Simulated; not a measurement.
Runs of the program on HfOs. It takes space group Pm-3m (No. 221, cubic). The conventional cell has a = 3.239 Å, b = 3.239 Å, c = 3.239 Å, α = 90.00°, β = 90.00°, γ = 90.00°. Os (site symmetry m-3m) is surrounded by 8 Hf at 2.81 Å. Hf (site symmetry m-3m) is surrounded by 8 Os at 2.81 Å.

```tsv
level	U	pressure (GPa)	relaxed volume (Å³/atom)
PBE+U	Hf d U = 3 eV, Os d U = 3 eV	0.0	17.75
PBE+U	Hf d U = 5 eV, Os d U = 5 eV	0.0	18.12
PBE+D4	-	0.0	(b)
PBE+U	Hf d U = 8 eV, Os d U = 8 eV	0.0	(a)
PBE	-	0.0	(c)
PBE+U	Hf d U = 4 eV, Os d U = 4 eV	0.0	17.93
PBE+D3(BJ)	-	0.0	16.92
PBE+U	Hf d U = 6 eV, Os d U = 6 eV	0.0	18.32
PBE+U	Hf d U = 2 eV, Os d U = 2 eV	0.0	17.58
```

Alike in all rows: task relaxation of cell and atoms; potentials or basis all-electron LAPW, scalar-relativistic; no spin polarisation; cell relaxed; k mesh 8 × 8 × 8; smearing fermi-dirac 0.05 eV; basis error allowed 0.001 eV/atom.

Question: Estimate the missing entries.

Answer: (a) 18.77; (b) 17.02; (c) 17.33.

Caveats: U is the effective U less J, on atomic orbitals that reach past the spheres (some runs); the U is typed as a test and isn't derived for this compound (some runs).

Wall-clock times with 2 atoms in the input: PBE+D4 cell relaxation, 88 s; PBE+D3(BJ) cell relaxation, 91 s; PBE cell relaxation, 1.9 min; PBE+U cell relaxation (6 runs), 2.6 to 3 min each. They ran on one thread of Arm Neoverse N1. This isn't a like-for-like benchmark. The hosts were shared, and the program was a development build.
